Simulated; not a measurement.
Al2O3 (R3m) from a database structure at its r2SCAN geometry, run in a PAW code at 2 levels of theory. Spin-unpolarised throughout; all numbers are computed.

The HSE06 input:
```yaml
crystal:
  lattice:
    - [1.5013377289, 0.8667977419, 5.7799357912]
    - [-1.5013377289, 0.8667977419, 5.7799357912]
    - [0.0, -1.7335954839, 5.7799357912]
  atoms:
    - { symbol: Al, position: [0.8069538423, 0.8069538423, 0.8069538423] }
    - { symbol: Al, position: [0.3066867293, 0.3066867293, 0.3066867293] }
    - { symbol: O, position: [0.9719399464, 0.9719399464, 0.9719399464] }
    - { symbol: O, position: [0.41786818, 0.41786818, 0.41786818] }
    - { symbol: O, position: [0.1935502821, 0.1935502821, 0.1935502821] }
kpoints:
  mp_grid: { grid: [6, 6, 6] }
  band_path:
    path:
      - [0.0, 0.0, 0.0]
      - [-0.5, -0.5, -0.5]
      - [-0.5, -0.181660002, -0.818339998]
      - [-0.181660002, 0.181660002, -0.5]
      - [0.0, 0.0, -0.5]
      - [0.0, 0.340830001, -0.340830001]
      - [-0.340830001, 0.0, -0.659169999]
      - [-0.5, 0.0, -0.5]
    npoints: 1
hamiltonian:
  xc: hse06
scf:
  occupations: { method: fixed }
  n_extra_bands: 5
output:
  forces: true
  stress: true
  eigenvalues: true
```

Main results, then, where recorded, the levels near the gap in eV from the Fermi energy (columns number the bands from 0), one row a point of the path (Γ, T, H₂, H₀, L, S₀, S₂, F):
```
Crystal: 5 atoms, lattice volume = 45.131 Å³
Symmetry: 6 space group operations
Space group: R3m (ITA 160)
```
```
Basis set: ecut = 420 eV, 841 PW (Γ), FFT grids on a1−a3, a2−a3, a3
k-points: 32 of 216 (time reversal used)
Exchange kernel: α = 0.2500, screened, ω = 0.2079 Å⁻¹, Wigner–Seitz truncation, v(0) = 1042.7089 eV·Å³, q-mesh 6×6×6
hybrid outer 1: dexx = +8.358e-3 eV, tail = 1.25e-5 eV
hybrid outer 2: dexx = +1.136e-7 eV, tail = 4.51e-9 eV, Δε = 1.59e-3 eV, ΔF = 4.41e-3 eV/Å
hybrid SCF converged: 2 outer / 11 inner (+2 warm-up)
Free energy (F): -2784.962411 eV
Fermi energy:    6.542715 eV
--- Forces (eV/Å), atoms counted from 1 ---
  atom   1  Al      0.00000      0.00000      0.01431
  atom   2  Al      0.00000      0.00000    -0.00036
  atom   3  O       0.00000      0.00000    -0.00968
  atom   4  O       0.00000      0.00000      0.03836
  atom   5  O       0.00000      0.00000    -0.04266
--- Stress (GPa, compression-positive) ---
       -0.744438       0.000000       0.000000
        0.000000      -0.744438       0.000000
        0.000000       0.000000      -0.856423
  P = ⅓ Tr σ = -0.7818 GPa (-7.818 kbar)
```
```tsv
band_8	band_9	band_10	band_11	band_12	band_13	band_14
-1.955	-0.997	-0.997	0.000	6.042	9.584	9.776
-1.875	-1.875	-1.064	-1.064	7.538	8.304	9.560
-3.390	-2.356	-1.516	-0.934	10.022	11.850	12.357
-3.390	-2.356	-1.516	-0.934	10.022	11.850	12.357
-3.026	-2.422	-1.143	-0.976	8.784	10.019	11.567
-3.474	-2.171	-1.654	-0.936	10.032	11.849	12.370
-3.474	-2.171	-1.654	-0.936	10.032	11.849	12.370
-2.657	-2.492	-1.445	-1.261	8.578	10.073	11.180
```

HSE06 gives a direct gap of 6.04 eV at Γ.

PBE0. Against the first input these blocks differ (the band path and keys that only write files left aside):
```yaml
hamiltonian:
  xc: pbe0
```

```
Basis set: ecut = 420 eV, 841 PW (Γ), FFT grids on a1−a2, a2, −a2+a3
k-points: 32 of 216 (time reversal used)
hybrid outer 1: dexx = +1.083e-2 eV, tail = 1.65e-5 eV
hybrid outer 2: dexx = +2.085e-7 eV, tail = 9.17e-9 eV, Δε = 2.08e-3 eV, ΔF = 4.09e-3 eV/Å
hybrid SCF converged: 2 outer / 10 inner (+2 warm-up)
Free energy (F): -2785.577654 eV
Fermi energy:    6.148551 eV
--- Forces (eV/Å), atoms counted from 1 ---
  atom   1  Al      0.00000      0.00000      0.01443
  atom   2  Al      0.00000      0.00000    -0.00022
  atom   3  O       0.00000      0.00000    -0.00903
  atom   4  O       0.00000      0.00000      0.03587
  atom   5  O       0.00000      0.00000    -0.04107
--- Stress (GPa, compression-positive) ---
       -0.778494       0.000000       0.000000
        0.000000      -0.778494       0.000000
        0.000000       0.000000      -0.870751
  P = ⅓ Tr σ = -0.8092 GPa (-8.092 kbar)
```
```tsv
band_8	band_9	band_10	band_11	band_12	band_13	band_14
-1.962	-0.998	-0.998	0.000	6.781	10.348	10.545
-1.881	-1.881	-1.067	-1.067	8.296	9.065	10.323
-3.410	-2.372	-1.525	-0.942	10.790	12.608	13.147
-3.410	-2.372	-1.525	-0.942	10.790	12.608	13.147
-3.038	-2.438	-1.149	-0.983	9.546	10.785	12.338
-3.495	-2.185	-1.665	-0.944	10.800	12.606	13.160
-3.495	-2.185	-1.665	-0.944	10.800	12.606	13.160
-2.667	-2.508	-1.453	-1.270	9.340	10.831	11.953
```

With PBE0 the gap is 6.78 eV and direct, at Γ. The mean pressure at these positions is -0.8 GPa, compression counted positive. (The program warns that its thresholds are loose for a hybrid's stress.)

Totals of different functionals can't be compared.

Wall-clock times with 5 atoms in the input: PBE band structure, 1.6 s; PBE relaxation, 4.3 s; r2SCAN relaxation, 8.7 s; HSE06 single point, 20 s; PBE0 single point, 22 s. They ran on 4 threads of Intel Xeon 6975P-C (Granite Rapids). Launch command: `dft run input.yaml --threads 4 --pin off --max-ram 6451MiB --backend cpu --events-out ev --progress --plain --runs-dir out`. Each time covers all that its run computed. The hosts were shared with other jobs. The program was a development build.
